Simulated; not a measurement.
**TiW under changes of volume**

One of the cells (16.055 Å³/atom); the others are scaled copies at fixed shape and fractional positions:

```
CELL_PARAMETERS angstrom
1.59373 -2.25463 0.00000
1.59373 2.25463 0.00000
0.00000 0.00000 4.46812
ATOMIC_POSITIONS crystal
W 0.50000 0.50000 0.50000
Ti 0.00000 0.00000 0.00000
```

The cell comes from a database or a generator and needn't be the stable form of this composition.

```yaml
Program: an electronic-structure code
Functional: r2SCAN
Potentials_or_basis: built-in PAW
Cutoff: "500 eV (not typed: the program's choice for these potentials)"
k_mesh: 10 × 10 × 6
Occupations: fermi-dirac, width 0.05 eV
Spin: no spin polarisation
```

| volume (Å³/atom) | energy over the lowest point (meV/atom) | pressure (GPa) |
| --- | --- | --- |
| 15.092 | 35.67 | 13.4 |
| 15.413 | 14.22 | 8.2 |
| 15.734 | ? | ? |
| 16.055 | 0.00 | -0.8 |
| 16.376 | 5.61 | -4.7 |
| 16.697 | 18.66 | -8.2 |
| 17.018 | 38.42 | -11.4 |

**Question.** What does the run at 15.734 Å³/atom give?

**Answer.** Energy over the lowest point 2.61 meV/atom; pressure 3.5 GPa.

Worked out: A Birch-Murnaghan fit of order 3 (a polynomial in V^(-2/3)) to the other rows has its minimum at 15.99 Å³/atom with B0 = V·E''(V) = 207 GPa and B' = 3.7 at fixed shape and positions, which overstates the stiffness. It gives 2.62 meV/atom at 15.734 Å³/atom, against the run's 2.61, and -dE/dV = 3.5 GPa, against 3.5.

Energies are extrapolated to zero smearing.

Caveats: the PAW data sets come from PBE, with cores solved anew for the run's functional, which leaves a small shift of forces and pressure.

Timing: 7 timed runs behind this (r2SCAN single point; inputs of 2 atoms) took 5.2 to 6.5 s of wall time each (median 5.9 s), on 2 threads of Arm Neoverse V1. Launch command: `dft run input.yaml --threads 2 --pin off --max-ram 5632MiB --backend cpu --events-out ev --progress --plain --runs-dir out`. The hosts were shared with other jobs. The program was a development build.
